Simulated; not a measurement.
The system is TiRh.

```
Rh Ti
1.0
     2.98800    0.00000    0.00000
     0.00000    2.98800    0.00000
     0.00000    0.00000    3.35000
Rh Ti
1 1
Direct
  0.00000 0.00000 0.00000
  0.50000 0.50000 0.50000
```

| Property | Result |
| --- | --- |
| Program | unnamed code |
| Task | relaxation of cell and atoms |
| Functional | revPBE |
| Dispersion | D3(BJ) |
| Potentials or basis | built-in PAW |
| Cutoff | 420 eV (not typed: the program's choice for these potentials) |
| k mesh | 9 × 9 × 8 |
| Occupations | fermi-dirac, width 0.05 eV |
| Spin | no spin polarisation |

At the start: volume 14.95 Å³/atom.

Task: How do energy, volume and symmetry change on relaxing?

Result: It ends after 6 steps and the volume is 14.17 Å³/atom (-5.2 %); space group P4/mmm (No. 123, to 0.05 Å).

The path:
```csv
step,energy change (eV),largest force (eV/Å),volume (Å³)
1,0.0000,0.0000,29.91
2,-0.0128,0.0000,27.01
3,-0.0582,0.0000,28.47
4,-0.0588,0.0000,28.36
5,-0.0589,0.0000,28.35
6,-0.0580,0.0000,28.35
```

Final structure:
```
Rh Ti
1.0
     2.90512    0.00000    0.00000
     0.00000    2.90512    0.00000
     0.00000    0.00000    3.35886
Rh Ti
1 1
Direct
  0.00000 0.00000 0.00000
  0.50000 0.50000 0.50000
```

Caveat: the plane-wave basis is chosen anew once the cell has moved, so the energies of steps on either side of that aren't comparable; pairwise dispersion overbinds metals, which lowers pressure and volume; the PAW data sets come from PBE, with cores solved anew for the run's functional, which leaves a small shift of forces and pressure.

The revPBE+D3(BJ) cell relaxation behind this (2 atoms in its input) took 18 s of wall time on 2 threads of AMD EPYC (Zen 3), with a peak memory of 0.39 GiB. The command was `dft run input.yaml --threads 2 --pin off --max-ram 5632MiB --backend cpu --events-out ev --progress --plain --runs-dir out`. The host was shared, and the program was a development build.
